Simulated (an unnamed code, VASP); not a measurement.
TaC in VASP and in the unnamed code

The input INCAR:

```
SYSTEM = TaC
PREC = Accurate
ENCUT = 520
EDIFF = 1E-6
ISMEAR = 0
SIGMA = 0.02
LREAL = .False.
LASPH = .True.
NELM = 100
ALGO = Fast
ISIF = 2
LWAVE = .False.
LCHARG = .False.
GGA = PE
LORBIT = 10
```

Contents of KPOINTS:

```
Automatic mesh
0
Gamma
  10 10 10
  0 0 0
```

Contents of POSCAR:

```
TaC
1.0
    0.0000000000      2.2230000000      2.2230000000
    2.2230000000      0.0000000000      2.2230000000
    2.2230000000      2.2230000000      0.0000000000
Ta C
1 1
Direct
    0.0000000000      0.0000000000      0.0000000000
    0.5000000000      0.5000000000      0.5000000000
```

input.yaml

```yaml
crystal:
  lattice:
    - [0.0, 2.223, 2.223]
    - [2.223, 0.0, 2.223]
    - [2.223, 2.223, 0.0]
  atoms:
    - { symbol: Ta, position: [0.0, 0.0, 0.0] }
    - { symbol: C, position: [0.5, 0.5, 0.5] }
hamiltonian:
  xc: pbe
  pseudopotentials: { kind: paw }
kpoints:
  mp_grid: { grid: [10, 10, 10] }
scf:
  occupations: { method: gaussian, width: 0.02 }
output:
  forces: true
  stress: true
  eigenvalues: true
```

Alike in both runs: functional PBE; k mesh 10 × 10 × 10; occupations gaussian, width 0.02 eV; no spin polarisation.

|  | VASP | unnamed code |
| --- | --- | --- |
| version | VASP 6.6.1 | unnamed code |
| potentials or method | VASP PAW PBE potentials, release 64 (Ta_pv, C) | unnamed-code PAW |
| plane-wave cutoff (eV) | 520 | 420 |
| valence electrons in the cell | 15 | 17 |
| task | atomic charges | single point |

The unnamed code gave:

| Property | Result |
| --- | --- |
| gap on the k mesh at the Fermi level (eV) | none |
| pressure (GPa) | 6.6 |

Estimate VASP's values.

gap on the k mesh at the Fermi level (eV): none; pressure (GPa): 7.3.

A gap of «none» marks a metal or a gap that the smearing closes. With one functional, cell and mesh, what is left measures potentials, basis and numerics. The two sets of potentials don't hold the same shells in valence.

Caveats: the pressure holds a Pulay correction of +0.3 GPa for the finite cutoff (unnamed code). Spin-orbit coupling is left out, which matters for the levels of Ta.

Cost of the runs:

- unnamed code: 0.45 s of wall time on 2 threads of an Intel Xeon 6975P-C (Granite Rapids), started by `dft run input.yaml --threads 2 --pin off --max-ram 5632MiB --backend cpu --events-out ev --progress --plain --runs-dir out`.

Each run was timed once on a shared host, so it is rough. A run may also have computed things that aren't shown. The unnamed code was a development build. These times show the scale of the cost.
